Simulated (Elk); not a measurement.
PbF2 (Fluorocronite): equation of state with PBE

Crystal: PbF2 (Fluorocronite).

```
Pb F
1.0
     0.00000    2.96366    2.96366
     2.96366    0.00000    2.96366
     2.96366    2.96366    0.00000
Pb F
1 2
Direct
  0.00000 0.00000 0.00000
  0.75000 0.75000 0.75000
  0.25000 0.25000 0.25000
```

```
Program             : Elk 11.2.3 (patched build)
Task                : equation of state
Functional          : PBE
Potentials or basis : APW+lo converged
rgkmax              : 10
k mesh              : 8 × 8 × 8
Occupations         : fermi-dirac, width 0.05 eV
Spin                : no spin polarisation
```

- Equilibrium volume: 18.01 Å³/atom
- Bulk modulus: 66 GPa
- Pressure derivative of the bulk modulus: 4.7

Energy against volume, from the lowest point:
| volume (Å³/atom) | energy (meV/atom) |
| --- | --- |
| 16.313 | 40.02 |
| 16.660 | 24.33 |
| 17.007 | 12.92 |
| 17.354 | 5.31 |
| 17.701 | 1.14 |
| 18.048 | 0.00 |
| 18.395 | 1.62 |

All runs of the series together: 7.5 min on 4 threads of Intel(R) Xeon(R) Platinum 8259CL CPU @ 2.50GHz (Skylake/Cascade Lake), with other jobs on the host.

Spin-orbit coupling is left out, which matters for the levels of Pb. Zero-point motion and thermal expansion aren't in these numbers.
